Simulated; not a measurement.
**NbCu3S4: pressure against volume**

NbCu3S4, P-43m, a = 5.541 Å. The structure is a COD entry; whether it is the stable form wasn't checked. The program: PBE, PAW, 420 eV, Γ-centred 6×6×6 mesh on 8 atoms, Gaussian smearing 0.02 eV; no spin polarisation. Shape and atoms are relaxed at each volume; pressure is positive in compression.

```
V (Å³/atom) P (GPa)
     18.711        ?
     19.349     4.52
     19.987     2.79
     20.625     1.26
     21.263     0.02
     21.901    -1.08
     22.539    -2.00
     23.389    -3.02
```

Task: Take V0 = 21.263 Å³/atom, count pressures from its P0 = 0.02 GPa, fit the third-order Birch–Murnaghan form to the other rows, and predict the missing pressure.

Result: With the Eulerian strain f = ½[(V0/V)^(2/3) − 1] and y = (P − P0)/[3f(1 + 2f)^(5/2)], the form is the line y = B0 + 1.5 B0 (B0′ − 4) f. Rows (f, y): 0.03245, 39.5; 0.02106, 39.5; 0.01026, 38.3; -0.00976, 39.5; -0.01905, 39.0; -0.03078, 38.6. Means f = 0.0006967, y = 39.067; Σ(Δf)² = 0.003004, ΣΔfΔy = 0.02673; the slope is their ratio. y = 39.06 + 8.896 f GPa, so B0 = 39.1 GPa and B0′ = 4 + 2 × (8.896)/(3 × 39.06) = 4.15. At V = 18.711, f = 0.04449, y = 39.46 and P = 6.54 GPa. The run gave 6.57 GPa, so the fit is 0.03 GPa too low, within twice the rms miss on the fitted rows (0.02 GPa).

Cost: 8 runs of about 9.3 core-minutes in all, on Arm Neoverse V1 (shared hosts).